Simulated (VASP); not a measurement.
BaHI, 6 atoms in the cell. It takes space group P4/nmm (No. 129, tetragonal). The conventional cell has a = 4.861 Å, b = 4.861 Å, c = 7.920 Å, α = 90.00°, β = 90.00°, γ = 90.00°. Ba (site symmetry 4mm) is surrounded by 4 H at 2.86 Å. H (site symmetry -4m2) is surrounded by 4 Ba at 2.86 Å. I (site symmetry 4mm) has 4 H at 3.51 Å and 5 Ba at 3.59 to 3.88 Å as nearest neighbours. 

- Program: VASP 6.6.1
- Task: single point
- Functional: PBE
- Potentials or basis: VASP PAW PBE potentials, release 64 (Ba_sv, H, I)
- Cutoff: 520 eV
- k mesh: 5 × 5 × 4
- Occupations: fermi-dirac, width 0.1 eV
- Spin: no spin polarisation
- Dipole correction: no
- Further INCAR settings: ALGO = Fast; EDIFF = 1e-06; NBANDS = 27

Potentials or basis: VASP PAW PBE potentials, release 64 (Ba_sv, H, I).

Command:

```bash
$ cat potpaw_PBE.64/Ba_sv/POTCAR potpaw_PBE.64/H/POTCAR potpaw_PBE.64/I/POTCAR > POTCAR
$ mpirun -np 1 vasp_std > vasp.out
```

Hardware: 1 thread of Intel(R) Xeon(R) Platinum 8375C CPU @ 2.90GHz (Ice Lake) (shared host).

Estimate the wall time of this run.

It took 92 s on 1 thread of Intel(R) Xeon(R) Platinum 8375C CPU @ 2.90GHz (Ice Lake), on a shared host, peak memory 0.31 GiB. Counts: scf iterations 17, k points 18.
